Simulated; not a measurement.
Set up this calculation, as the native input.

```
Task                : relaxation of cell and atoms
Functional          : PBEsol
Potentials or basis : all-electron LAPW, scalar-relativistic
Basis error allowed : 0.002 eV/atom
k mesh              : 10 × 10 × 5
Occupations         : fermi-dirac, width 0.05 eV
Spin                : no spin polarisation
Target pressure     : 10 GPa
```

Crystal: CuO (Tenorite).

```
Cu O
1.0
     2.34465   -1.71340    0.00000
     2.34465    1.71340    0.00000
    -0.86055    0.00000    5.05944
Cu O
2 2
Direct
  0.49680 0.00320 0.50000
  0.00320 0.49680 0.00000
  0.40560 0.57140 0.75370
  0.57140 0.40560 0.25370
```

One way to write it, as run:

input.yaml

```yaml
crystal:
  lattice:
    - [2.34465, -1.7134, 0.0]
    - [2.34465, 1.7134, 0.0]
    - [-0.8605543552, 0.0, 5.0594363927]
  atoms:
    - { symbol: Cu, position: [0.4968, 0.0032, 0.5] }
    - { symbol: Cu, position: [0.0032, 0.4968, 0.0] }
    - { symbol: O, position: [0.4056, 0.5714, 0.7537] }
    - { symbol: O, position: [0.5714, 0.4056, 0.2537] }
kpoints:
  mp_grid: { grid: [10, 10, 5] }
scf:
  occupations: { method: fermi_dirac, width: 0.05 }
hamiltonian:
  xc: pbesol
  pseudopotentials: { kind: all_electron, lapw: { basis_error: 0.002 } }
output:
  forces: true
  stress: true
relax:
  f_tol: 0.005
  max_steps: 60
  cell: { p_target: 10 }
```

Potentials or basis: all-electron LAPW, scalar-relativistic.

Launch:

```bash
$ dft run input.yaml --threads 2 --pin off --max-ram 8192MiB --backend cpu --events-out ev --progress --plain --runs-dir out
```

Results of the run:

```yaml
Relaxed_volume: 9.55 Å³/atom
Relaxed_cell: a = 2.834 Å, b = 2.834 Å, c = 5.031 Å, α = 98.76°, β = 98.76°, γ = 74.32°
Space_group_after_relaxing_to_0.05_Å: C2/c (No. 15)
Energy_change_on_relaxing_the_enthalpy_is_what_falls: -3.0 meV/atom
Ionic_steps: 8
Pressure_after_relaxing: 10.0 GPa
```

Caveat: the run has no spin polarisation.

Run time: 3 min on 2 threads of Intel(R) Xeon(R) 6975P-C (Granite Rapids), on a shared host, peak memory 0.85 GiB.
